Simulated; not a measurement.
EuGe3Ir:

```
Ir Eu Ge
1.0
    -2.23615    2.23615    5.06737
     2.23615   -2.23615    5.06737
     2.23615    2.23615   -5.06737
Ir Eu Ge
1 1 3
Cartesian
  0.0000 0.0000 3.5240
  0.0000 0.0000 0.0036
  0.0000 0.0000 5.9226
  0.0000 2.2362 2.4838
  2.2362 0.0000 2.4838
```

The cell is a database's computed one.

Base run:

- Program: an electronic-structure code
- Functional: r2SCAN
- Potentials or basis: built-in PAW
- Cutoff: 500 eV
- Density cutoff: 2000 eV
- k mesh: 8 × 8 × 8
- Occupations: fermi-dirac, width 0.05 eV
- Spin: collinear spin, ferromagnetic start
- Starting moments: [0.6, 7.0, 0.0, 0.0, 0.0] μB

Its results: band gap on the k mesh none (metal or under the smearing width); pressure -2.7 GPa; net moment 6.79 μB per cell; site moments Ir -0.04; Eu +6.76; Ge -0.01 μB; largest force 0.128 eV/Å.

Problem. After a change of settings the same cell gave: band gap on the k mesh none (metal or under the smearing width); pressure 5.6 GPa; net moment 6.76 μB per cell; site moments Ir -0.03; Eu +6.71; Ge -0.01 μB; largest force 0.244 eV/Å. Which change was it?
A. functional from r2SCAN to LDA; cutoff from 500 eV to 420 eV; density cutoff from 2000 eV to 1680 eV
B. functional from r2SCAN to PBEsol; cutoff from 500 eV to 420 eV; density cutoff from 2000 eV to 1680 eV
C. functional from r2SCAN to BLYP; cutoff from 500 eV to 420 eV; density cutoff from 2000 eV to 1680 eV

Solution. C.

Caveats: without U or exact exchange the f levels are misplaced, which can close gaps and shift moments and volumes; the PAW data sets come from PBE, with cores solved anew for the run's functional, which leaves a small shift of forces and pressure; the magnetic or orbital state may not be the lowest (some runs); the potentials were made for another functional, which shifts forces and pressure (some runs).

Not every run made on this cell is shown here.

Wall times with 5 atoms in the input: BLYP band structure, 96 s; LDA band structure, 1.7 min; PBEsol band structure, 1.8 min; r2SCAN band structure, 4.6 min. They ran on 2 threads of various AMD EPYC, Arm Neoverse and Intel Xeon processors. Launch command: `dft run input.yaml --threads 2 --pin off --max-ram 5632MiB --backend cpu --events-out ev --progress --plain --runs-dir out`. Each time covers all that its run computed. The hosts were shared with other jobs. The program was a development build.
